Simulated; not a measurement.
# ZnS: a single-point run

Wanted: a converged single-point run for ZnS, and a check of what comes out. The structure is shown as the input types it.

Method: density functional or hybrid calculation with the settings of its input, plane waves (as first typed).

3 further runs of the same task are left out: 3 that didn't finish.

### 1 The structure to begin with

The structure is hexagonal, space group P6_3mc (No. 186). The conventional cell has a = 3.805 Å, b = 3.805 Å, c = 6.244 Å, α = 90.00°, β = 90.00°, γ = 120.00°. Zn (site symmetry 3m) has 4 S at 2.33 to 2.34 Å as nearest neighbours. S (site symmetry 3m) is surrounded by 4 Zn at 2.33 to 2.34 Å.

As a file:

```cif
data_structure
_symmetry_space_group_name_H-M 'P 1'
_symmetry_Int_Tables_number 1
_cell_length_a 3.8054
_cell_length_b 3.8054
_cell_length_c 6.2440
_cell_angle_alpha 90.000
_cell_angle_beta 90.000
_cell_angle_gamma 120.000
_cell_volume 78.31
loop_
_atom_site_label
_atom_site_type_symbol
_atom_site_fract_x
_atom_site_fract_y
_atom_site_fract_z
_atom_site_occupancy
Zn1 Zn 0.33333 0.66667 0.00534 1
Zn2 Zn 0.66667 0.33333 0.50534 1
S1 S 0.33333 0.66667 0.37966 1
S2 S 0.66667 0.33333 0.87966 1
```

### 2 The run

The input, input.yaml:

```yaml
crystal:
  lattice:
    - [3.8054280153, 0.0, 0.0]
    - [-1.9027140076, 3.2955973335, 0.0]
    - [0.0, 0.0, 6.2440175084]
  atoms:
    - { symbol: Zn, position: [0.3333333333, 0.6666666667, 0.0053397643] }
    - { symbol: Zn, position: [0.6666666667, 0.3333333333, 0.5053397643] }
    - { symbol: S, position: [0.3333333333, 0.6666666667, 0.3796602357] }
    - { symbol: S, position: [0.6666666667, 0.3333333333, 0.8796602357] }
kpoints:
  mp_grid: { grid: [6, 6, 4] }
hamiltonian:
  xc: pbesol
scf:
  occupations: { method: fixed }
  n_extra_bands: 5
  max_iter: 72
output:
  forces: true
  stress: true
  eigenvalues: true
basis:
  ecutwfc: 160
```

Started as:

```sh
> dft run input.yaml --threads 4 --pin off --max-ram 3686MiB --backend cpu --events-out ev --progress --plain --runs-dir out
```

**Question.** How will this run end, and is anything wrong with its input?

The program finished normally, with warnings (cutoff below recommended). Its log warns: «basis.ecutwfc = 160 eV is below the records' recommended 420 eV ...»

In the input, basis.ecutwfc is 160. The cutoff lies far under what these potentials need. The potentials' recommended cutoff is 420 eV.

To check: delete basis.ecutwfc (the default then holds).

Of two timed runs behind this (inputs of 4 atoms), the shorter took 0.74 s of wall time and the longer 1.3 s, on 4 threads (processor not recorded). For example: PBEsol single point, 1.3 s. The program was a development build.
